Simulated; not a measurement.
Crystal: BaFeO3.

```xyz
5
Lattice="4.0200 0.0000 0.0000 0.0000 4.0200 0.0000 0.0000 0.0000 4.0200" Properties=species:S:1:pos:R:3 pbc="T T T"
Ba    0.0000    0.0000    0.0000
Fe    2.0100    2.0100    2.0100
O     2.0100    0.0000    2.0100
O     0.0000    2.0100    2.0100
O     2.0100    2.0100    0.0000
```

| Quantity | Value |
| --- | --- |
| Program | unnamed code |
| Task | single point |
| Functional | PBE |
| Potentials or basis | built-in PAW |
| Cutoff | 420 eV (not typed: the program's choice for these potentials) |
| k mesh | 7 × 7 × 7 |
| Occupations | fermi-dirac, width 0.05 eV |
| Spin | collinear spin, ferromagnetic start |
| Starting moments | [0.0, 3.0, 0.0, 0.0, 0.0] μB |

On this cell: pressure -5.9 GPa; largest force zero by symmetry; net moment 3.86 μB per cell; site moments Ba +0.01; Fe +3.01; O +0.18 μB; band gap on the k mesh none (metal or under the smearing width).

The same run follows on a disturbed copy (atoms moved at random, drawn with an rms of 0.05 Å):

```
Ba Fe O
1.0
     4.02000    0.00000    0.00000
     0.00000    4.02000    0.00000
     0.00000    0.00000    4.02000
Ba Fe O
1 1 3
Direct
  0.99813 0.01616 0.99075
  0.50052 0.50305 0.50818
  0.51552 0.99378 0.51546
  0.99902 0.49413 0.50012
  0.50506 0.51190 0.98674
```

Question: What does the disturbed cell give?

Answer: The energy (extrapolated to zero smearing) moves by +10.3 meV/atom; pressure -5.1 GPa; largest force 0.617 eV/Å; net moment 3.86 μB per cell; site moments Ba +0.01; Fe +2.95; O +0.17, +0.18 μB; band gap on the k mesh none (metal or under the smearing width).

Forces in eV/Å, atoms in the order of the input:
```
Ba   0.121 -0.302  0.268
Fe   0.127  0.274  0.189
O   -0.353  0.167 -0.478
O    0.251  0.105 -0.177
O   -0.145 -0.243  0.198
```

Stress tensor (GPa, compression positive):
```
-5.55 -0.06  0.08
-0.06 -5.29 -0.39
 0.08 -0.39 -4.59
```

Caveats: a cell with one magnetic atom can't hold antiferromagnetic order, which such compounds often take; semilocal functionals often make such compounds metallic where correlation or magnetic order opens a gap, which also shifts bond lengths.

Run times: of two timed runs behind this (PBE single point; inputs of 5 atoms), the shorter took 7.9 s of wall time and the longer 1.8 min, on 2 threads of Intel Xeon at 2.7 GHz. Launch command: `dft run input.yaml --threads 2 --pin off --max-ram 5120MiB --backend cpu --events-out ev --progress --plain --runs-dir out`. The hosts were shared, and the program was a development build.
